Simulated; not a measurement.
Two states of Gd$_{2}$CuO$_{4}$

```xyz
7
Lattice="-1.9730 1.9730 6.0213 1.9730 -1.9730 6.0213 1.9730 1.9730 -6.0213" Properties=species:S:1:pos:R:3 pbc="T T T"
Cu    0.0000    0.0000    0.0000
O     0.0000    1.9730    0.0000
O     1.9730    0.0000    0.0000
O     0.0000    1.9730    3.0107
O     1.9730    0.0000    3.0107
Gd    0.0000    0.0000    4.2048
Gd    0.0000    0.0000    7.8379
```

The numbers come from plane-wave PAW DFT: PBE, with U = 5.25 eV and J = 0.47 eV on Cu d, U = 3.05 eV and J = 0.59 eV on Gd f (atomic projectors), 420 eV, 6×6×6 Γ-centred k points, methfessel-paxton occupations (width 0.2731 eV). Nothing was relaxed.

State A: Gd6 down, Gd7 up (collinear spin). State B: Gd6 up, Gd7 up (collinear spin).

Compare the two self-consistent states.

They are level within 1 meV an atom.

```csv
state,free energy (meV/atom),largest moment in a small sphere (μB),net moment (μB/cell),gap on mesh (eV),pressure (GPa),largest force (eV/Å)
A,0.0,6.83,0.00,metal,-2.8,0.26
B,0.7,6.83,13.85,metal,-2.8,0.31
```

Origin: a database entry at a rescaled volume. Caveats: another magnetic order, which this cell may not hold, can open a gap; the k mesh is coarse if the cell is a metal; wide smearing.

Timing: of two timed runs behind this (inputs of 7 atoms), the shorter took 2.3 min of wall time and the longer 4.5 min, on one thread (processor not recorded). The program was a development build.
